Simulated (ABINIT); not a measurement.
## HgS: single point with LDA

HgS:

```
Hg S
1.0
     0.00000    2.92585    2.92585
     2.92585    0.00000    2.92585
     2.92585    2.92585    0.00000
Hg S
1 1
Direct
  0.00000 0.00000 0.00000
  0.75000 0.75000 0.75000
```

Measurements of this composition are mostly on another form, of space group No. 152.

```
Program             : ABINIT 10.8.3 (patched build)
Task                : single point
Functional          : LDA
Potentials or basis : PseudoDojo NC SR LDA v0.4.1 standard
Cutoff              : 707 eV
k mesh              : 6 × 6 × 6
Occupations         : fermi-dirac, width 0.05 eV
Spin                : no spin polarisation
```

```json
{
 "Band gap on the k mesh": "none (metal or under the smearing width)",
 "Valence electrons inside the program's atomic spheres": "Hg 16.48; S 3.82"
}
```

Levels at points of the mesh, in eV from the Fermi level:
```tsv
k point	band 9	band 10	band 11	band 12	band 13	band 14	band 15	band 16	band 17
(0.00, 0.00, 0.00)	-6.26	-6.26	-0.71	-0.04	-0.04	-0.04	5.80	5.80	5.80
(0.50, 0.00, 0.00)	-6.19	-5.85	-5.66	-1.03	-1.03	1.37	6.55	6.55	6.64
(0.50, 0.50, 0.00)	-6.10	-5.83	-4.99	-2.41	-2.41	3.05	3.16	8.18	10.01
```

Wall time 18 s on 1 thread of Intel(R) Xeon(R) Platinum 8375C CPU @ 2.90GHz (Ice Lake), with other jobs on the host, peak memory 0.07 GiB.

 Spin-orbit coupling is left out, which matters for the levels of Hg.
